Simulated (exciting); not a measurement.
# Ti3In (Pm-3m) in exciting: reference runs

Reference runs on Ti3In: the cell as given.

Program: exciting sodium. These are calculated values, not measurements. Logs are shortened: lines on timing, memory, paths and dates and some standing lists are left out, and cuts for length are marked.

## 1. The crystal as given

The structure is cubic, space group Pm-3m (No. 221). The conventional cell has a = 4.156 Å, b = 4.156 Å, c = 4.156 Å, α = 90.00°, β = 90.00°, γ = 90.00°. Around In (site symmetry m-3m) lie 12 Ti at 2.94 Å. Ti (site symmetry 4/mmm) has 4 In at 2.94 Å and 8 Ti at 2.94 Å as nearest neighbours.

The cell comes from a database or a generator and needn't be the stable form of this composition.

## 2. Single point, PBEsol

Input file input.xml:

```xml
<input>
  <title>Ti3In</title>
  <structure speciespath="./" tshift="false">
    <crystal scale="1">
      <basevect>7.854133129066 0.000000000000 0.000000000000</basevect>
      <basevect>0.000000000000 7.854133129066 0.000000000000</basevect>
      <basevect>0.000000000000 0.000000000000 7.854133129066</basevect>
    </crystal>
    <species speciesfile="In.xml" rmt="2.3">
      <atom coord="0.000000000000 0.000000000000 0.000000000000"/>
    </species>
    <species speciesfile="Ti.xml" rmt="2">
      <atom coord="0.500000000000 0.500000000000 0.000000000000"/>
      <atom coord="0.500000000000 0.000000000000 0.500000000000"/>
      <atom coord="0.000000000000 0.500000000000 0.500000000000"/>
    </species>
  </structure>
  <groundstate do="fromscratch" ngridk="7 7 7" rgkmax="9" gmaxvr="14" lmaxapw="10" lmaxmat="10" lmaxvr="8" xctype="GGA_PBE_SOL" stype="Fermi Dirac" swidth="0.00183747" nempty="26" ValenceRelativity="iora*" epsengy="1e-05" epspot="1e-05" maxscl="60" tforce="true" outputlevel="normal"/>
</input>
```

Potentials or basis: all-electron LAPW+lo, shipped species files, valence relativity iora*.

Started as:

```bash
$ OMP_NUM_THREADS=1 exciting_smp
```

INFO.OUT:

```text
================================================================================
EXCITING SODIUM started
[... 10 lines left out ...]

 Lattice vectors (cartesian) :
      7.8541331291      0.0000000000      0.0000000000
      0.0000000000      7.8541331291      0.0000000000
      0.0000000000      0.0000000000      7.8541331291

 Reciprocal lattice vectors (cartesian) :
      0.7999845691      0.0000000000      0.0000000000
      0.0000000000      0.7999845691      0.0000000000
      0.0000000000      0.0000000000      0.7999845691

 Unit cell volume                           :     484.5011086071
 Brillouin zone volume                      :       0.5119703733

 Species :    1 (In)
     parameters loaded from                 :    In.xml
     name                                   :    indium
     nuclear charge                         :     -49.00000000
     electronic charge                      :      49.00000000
     atomic mass                            :  209300.41010000
     muffin-tin radius                      :       2.30000000
     # of radial points in muffin-tin       :     400

     atomic positions (lattice) :
       1 :   0.00000000  0.00000000  0.00000000

 Species :    2 (Ti)
     parameters loaded from                 :    Ti.xml
     name                                   :    titanium
     nuclear charge                         :     -22.00000000
     electronic charge                      :      22.00000000
     atomic mass                            :   87256.20311000
     muffin-tin radius                      :       2.00000000
     # of radial points in muffin-tin       :     350

     atomic positions (lattice) :
       1 :   0.50000000  0.50000000  0.00000000
       2 :   0.50000000  0.00000000  0.50000000
       3 :   0.00000000  0.50000000  0.50000000

 Total number of atoms per unit cell        :       4

 Spin treatment                             :    spin-unpolarised

 Number of Bravais lattice symmetries       :      48
 Number of crystal symmetries               :      48

 k-point grid                               :       7    7    7
 Total number of k-points                   :      20
 k-point set is reduced with crystal symmetries

 R^MT_min * |G+k|_max (rgkmax)              :       9.00000000
 Species with R^MT_min                      :       2 (Ti)
 Maximum |G+k| for APW functions            :       4.50000000
 Maximum |G| for potential and density      :      14.00000000

 G-vector grid sizes                        :      36    36    36
 Total number of G-vectors                  :   22575

 Maximum angular momentum used for
     APW functions                          :      10
     computing H and O matrix elements      :      10
     potential and density                  :       8
     inner part of muffin-tin               :       2

 Total nuclear charge                       :    -115.00000000
 Total electronic charge                    :     115.00000000
 Total core charge                          :      60.00000000
 Total valence charge                       :      55.00000000

 Number of empty states                     :      26
 Total number of valence states             :      54

 Maximum Hamiltonian size                   :     812
 Maximum number of plane-waves              :     756
 Total number of local-orbitals             :      56

 Exchange-correlation type                  :      22
[... 23 lines left out ...]
+ SCF iteration number :    1                                                  +
++++++++++++++++++++++++++++++++++++++++++++++++++++++++++++++++++++++++++++++++
 Total energy                               :     -8424.37300572
 _______________________________________________________________
 Fermi energy                               :         0.34120218
 Kinetic energy                             :      8768.56289777
 Coulomb energy                             :    -16912.37054421
 Exchange energy                            :      -274.28809477
 Correlation energy                         :        -6.27726451

 DOS at Fermi energy (states/Ha/cell)       :       100.62594825

 Electron charges :
     core                                   :        60.00000000
     core leakage                           :         0.00074310
     valence                                :        55.00000000
     interstitial                           :        10.03034443
     charge in muffin-tin spheres :
                  atom     1    In          :        46.69698439
                  atom     2    Ti          :        19.42422373
                  atom     3    Ti          :        19.42422373
                  atom     4    Ti          :        19.42422373
     total charge in muffin-tins            :       104.96965557
     total charge                           :       115.00000000

++++++++++++++++++++++++++++++++++++++++++++++++++++++++++++++++++++++++++++++++
+ SCF iteration number :    2                                                  +
++++++++++++++++++++++++++++++++++++++++++++++++++++++++++++++++++++++++++++++++
 Total energy                               :     -8433.95323412
 _______________________________________________________________
 Fermi energy                               :         0.33845901
 Kinetic energy                             :      8763.24331567
 Coulomb energy                             :    -16916.34286097
 Exchange energy                            :      -274.57418114
 Correlation energy                         :        -6.27950768

 DOS at Fermi energy (states/Ha/cell)       :       101.74761451

 Electron charges :
     core                                   :        60.00000000
     core leakage                           :         0.00071875
     valence                                :        55.00000000
     interstitial                           :         9.80871226
     charge in muffin-tin spheres :
                  atom     1    In          :        46.77024932
                  atom     2    Ti          :        19.47367947
                  atom     3    Ti          :        19.47367947
                  atom     4    Ti          :        19.47367947
     total charge in muffin-tins            :       105.19128774
     total charge                           :       115.00000000
[... 409 lines left out ...]
++++++++++++++++++++++++++++++++++++++++++++++++++++++++++++++++++++++++++++++++
+ SCF iteration number :   16                                                  +
++++++++++++++++++++++++++++++++++++++++++++++++++++++++++++++++++++++++++++++++
 Total energy                               :     -8439.23677843
 _______________________________________________________________
 Fermi energy                               :         0.34023969
 Kinetic energy                             :      8759.89848447
 Coulomb energy                             :    -16918.10043565
 Exchange energy                            :      -274.75397166
 Correlation energy                         :        -6.28085558

 DOS at Fermi energy (states/Ha/cell)       :       116.88486602

 Electron charges :
     core                                   :        60.00000000
     core leakage                           :         0.00070572
     valence                                :        55.00000000
     interstitial                           :         9.62835668
     charge in muffin-tin spheres :
                  atom     1    In          :        46.83340153
                  atom     2    Ti          :        19.51274727
                  atom     3    Ti          :        19.51274727
                  atom     4    Ti          :        19.51274727
     total charge in muffin-tins            :       105.37164332
     total charge                           :       115.00000000

 RMS change in effective potential (target) :  0.422737E-08  ( 0.100000E-04)
 Absolute change in total energy   (target) :  0.478249E-07  ( 0.100000E-04)
 Charge distance                   (target) :  0.172120E-08  ( 0.100000E-04)
 Abs. change in max-nonIBS-force   (target) :   0.00000      ( 0.500000E-04)

++++++++++++++++++++++++++++++++++++++++++++++++++++++++++++++++++++++++++++++++
| Convergency criteria checked for the last 2 iterations                       +
| Convergence targets achieved. Performing final SCF iteration                 +
++++++++++++++++++++++++++++++++++++++++++++++++++++++++++++++++++++++++++++++++
 Total energy                               :     -8439.23677798
 _______________________________________________________________
 Fermi energy                               :         0.34023969
 Kinetic energy                             :      8759.89848456
 Coulomb energy                             :    -16918.10043534
 Exchange energy                            :      -274.75397162
 Correlation energy                         :        -6.28085558

 DOS at Fermi energy (states/Ha/cell)       :       116.88487295

 Electron charges :
     core                                   :        60.00000000
     core leakage                           :         0.00070572
     valence                                :        55.00000000
     interstitial                           :         9.62835672
     charge in muffin-tin spheres :
                  atom     1    In          :        46.83340154
                  atom     2    Ti          :        19.51274725
                  atom     3    Ti          :        19.51274725
                  atom     4    Ti          :        19.51274725
     total charge in muffin-tins            :       105.37164328
     total charge                           :       115.00000000

++++++++++++++++++++++++++++++++++++++++++++++++++++++++++++++++++++++++++++++++
+ Self-consistent loop stopped                                                 +
++++++++++++++++++++++++++++++++++++++++++++++++++++++++++++++++++++++++++++++++
 STATE.OUT is written

--------------------------------------------------------------------------------
- Writing atomic positions and forces                                          -
--------------------------------------------------------------------------------

 Atomic positions (lattice) :
 atom     1  In  :     0.00000000    0.00000000    0.00000000
 atom     2  Ti  :     0.50000000    0.50000000    0.00000000
 atom     3  Ti  :     0.50000000    0.00000000    0.50000000
 atom     4  Ti  :     0.00000000    0.50000000    0.50000000

 Total atomic forces including IBS (cartesian) :
 atom     1  In  :     0.00000000    0.00000000   -0.00000000
 atom     2  Ti  :    -0.00000000    0.00000000   -0.00000000
 atom     3  Ti  :    -0.00000000   -0.00000000    0.00000000
 atom     4  Ti  :     0.00000000   -0.00000000   -0.00000000

 Atomic force components including IBS (cartesian) :
 atom     1  In  :    -0.00000000    0.00000000    0.00000000   HF force
                 :    -0.00000000    0.00000000   -0.00000000   core correction
                 :     0.00000000   -0.00000000   -0.00000000   IBS correction
 atom     2  Ti  :     0.00000000    0.00000000    0.00000000   HF force
                 :     0.00000000    0.00000000   -0.00000000   core correction
                 :    -0.00000000   -0.00000000   -0.00000000   IBS correction
 atom     3  Ti  :     0.00000000    0.00000000    0.00000000   HF force
                 :    -0.00000000    0.00000000    0.00000000   core correction
                 :    -0.00000000   -0.00000000    0.00000000   IBS correction
 atom     4  Ti  :     0.00000000    0.00000000    0.00000000   HF force
                 :     0.00000000    0.00000000   -0.00000000   core correction
                 :     0.00000000    0.00000000   -0.00000000   IBS correction

********************************************************************************
[... 7 lines left out ...]
| EXCITING SODIUM stopped                                                      =
================================================================================
```

Wall time 9.4 min (1 thread of Arm Neoverse V1, shared host); peak memory 0.21 GiB.

What came out:

```
Free energy                                       : -229643.3659 eV
Band gap on the k mesh                            : none (metal or under the smearing width)
All electrons inside the program's atomic spheres : In 46.83; Ti 19.51 (radii In 2.3, Ti 2.0 bohr)
```

Caveat: the log's total energy holds no entropy term; the free energy is that total less TS from the occupations.
